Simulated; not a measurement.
The system is YSi2.

```
Y Si
1.0
     3.85000    0.00000    0.00000
    -1.92500    3.33420    0.00000
     0.00000    0.00000    4.14000
Y Si
1 2
Direct
  0.00000 0.00000 0.00000
  0.66667 0.33333 0.50000
  0.33333 0.66667 0.50000
```

- Program: an electronic-structure code
- Task: relaxation of cell and atoms
- Functional: r2SCAN
- Potentials or basis: built-in PAW
- Cutoff: 500 eV (not typed: the program's choice for these potentials)
- k mesh: 8 × 8 × 7
- Occupations: fermi-dirac, width 0.05 eV
- Spin: no spin polarisation

At the start: volume 17.71 Å³/atom.

**Question.** How do energy, volume and symmetry change on relaxing?

**Answer.** It ends after 6 steps and the volume is 19.04 Å³/atom (+7.5 %); space group P6/mmm (No. 191, to 0.05 Å).

Step by step:
| step | energy change (eV) | largest force (eV/Å) | volume (Å³) |
| --- | --- | --- | --- |
| 1 | 0.0000 | 0.0000 | 53.14 |
| 2 | -0.2089 | 0.0000 | 56.30 |
| 3 | -0.2340 | 0.0000 | 56.40 |
| 4 | -0.2367 | 0.0000 | 57.12 |
| 5 | -0.2368 | 0.0000 | 57.13 |
| 6 | -0.2373 | 0.0000 | 57.13 |

Final structure:
```xyz
3
Lattice="4.0584 0.0000 0.0000 -2.0292 3.5146 0.0000 0.0000 0.0000 4.0053" Properties=species:S:1:pos:R:3 pbc="T T T"
Y     0.0000    0.0000    0.0000
Si    2.0292    1.1715    2.0026
Si    0.0000    2.3431    2.0026
```

Caveat: the plane-wave basis is chosen anew once the cell has moved, so the energies of steps on either side of that aren't comparable; the PAW data sets come from PBE, with cores solved anew for the run's functional, which leaves a small shift of forces and pressure.

The r2SCAN cell relaxation behind this (3 atoms in its input) took 17 s (wall time) on 2 threads of Arm Neoverse V1, with a peak memory of 0.48 GiB. Launch command: `dft run input.yaml --threads 2 --pin off --max-ram 5632MiB --backend cpu --events-out ev --progress --plain --runs-dir out`. The host was shared with other jobs. The program was a development build.
